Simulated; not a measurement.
Space group Fm-3m (No. 225). a = 6.480 Å, b = 6.480 Å, c = 6.480 Å, α = 90.00°, β = 90.00°, γ = 90.00°
| atom | site | symmetry | x | y | z |
| --- | --- | --- | --- | --- | --- |
| Sn | 8c | -43m | 0.2500 | 0.7500 | 0.7500 |
| Pt | 4a | m-3m | 0.0000 | 0.0000 | 0.0000 |

Equation of state of this Sn2Pt structure (not necessarily the ground state), with shape and atoms relaxed at each volume where symmetry leaves them free. It has no gap at any of these volumes. Computed with DFT r2SCAN, scalar-relativistic, plane waves, PAW.

Settings: cutoff 500 eV, Γ-centred mesh 12×12×12 on the computed 3-atom cell, Gaussian smearing of 0.10 eV; no spin polarisation.

```csv
V (Å³/atom),E − E(largest V) (meV/atom),P (GPa)
19.957,76.96,18.75
20.638,10.88,12.65
21.318,-31.64,7.61
21.998,-54.68,3.44
22.679,-61.74,-0.01
23.359,-55.51,-2.89
24.040,-37.87,-5.31
24.947,0.00,-7.85
```

Question: Fit a third-order Birch–Murnaghan equation to E(V).

Answer: V0 = 22.67 Å³/atom, B0 = 105 GPa, B0' = 5.1.

Spin-orbit coupling is left out, which matters for the bands of heavy elements.

Wall-clock times with 3 atoms in the input, where recorded: r2SCAN single point (7 runs), 15 to 21 s each on one thread of virtual AMD Turin (Zen 5); r2SCAN cell relaxation, 86 s on one thread of Arm Neoverse V2. The times give a sense of scale, and aren't a controlled comparison. The hosts were shared, and the program was a development build.
